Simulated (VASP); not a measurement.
Crystal: NdBRh3.

```
Nd Rh B
1.0
     4.21000    0.00000    0.00000
     0.00000    4.21000    0.00000
     0.00000    0.00000    4.21000
Nd Rh B
1 3 1
Direct
  0.00000 0.00000 0.00000
  0.50000 0.50000 0.00000
  0.50000 0.00000 0.50000
  0.00000 0.50000 0.50000
  0.50000 0.50000 0.50000
```

* Program: VASP 6.6.1
* Task: relaxation of cell and atoms
* Functional: PBE
* Potentials or basis: VASP PAW PBE potentials, release 64 (Nd_3, Rh_pv, B), 4f in core
* Cutoff: 680 eV
* k mesh: 6 × 6 × 6
* Occupations: fermi-dirac, width 0.05 eV
* Spin: collinear spin, ferromagnetic start
* Starting moments: [3.0, 0.6, 0.6, 0.6, 0.0] μB

At the start: pressure 5.7 GPa; volume 14.92 Å³/atom.

Where does the relaxation end?

Over 5 steps the energy falls by 7.9 meV/atom and the volume is 15.38 Å³/atom (+3.1 %); space group Pm-3m (No. 221, to 0.05 Å); moment 0.00 μB per cell.

Step by step:
```
step  energy change (eV)  largest force (eV/Å)  pressure (GPa)  volume (Å³)
   1              0.0000                0.0000            5.67        74.62
   2              0.0410                0.0000           -7.01        80.46
   3             -0.0397                0.0000           -0.05        76.96
   4             -0.0397                0.0000            0.07        76.91
   5             -0.0397                0.0000            0.00        76.91
```

Final structure:
```
Nd Rh B
1.0
     4.25266    0.00000    0.00000
     0.00000    4.25266    0.00000
     0.00000    0.00000    4.25266
Nd Rh B
1 3 1
Direct
  0.00000 0.00000 0.00000
  0.50000 0.50000 0.00000
  0.50000 0.00000 0.50000
  0.00000 0.50000 0.50000
  0.50000 0.50000 0.50000
```

Caveat: the magnetic or orbital state may not be the lowest.

Run time: the PBE cell relaxation behind this (5 atoms in its input) took 7.7 min of wall time on one MPI rank of Intel Xeon Platinum 8488C (Sapphire Rapids). The command was `mpirun -np 1 vasp_std > vasp.out`. The host was shared with other jobs.
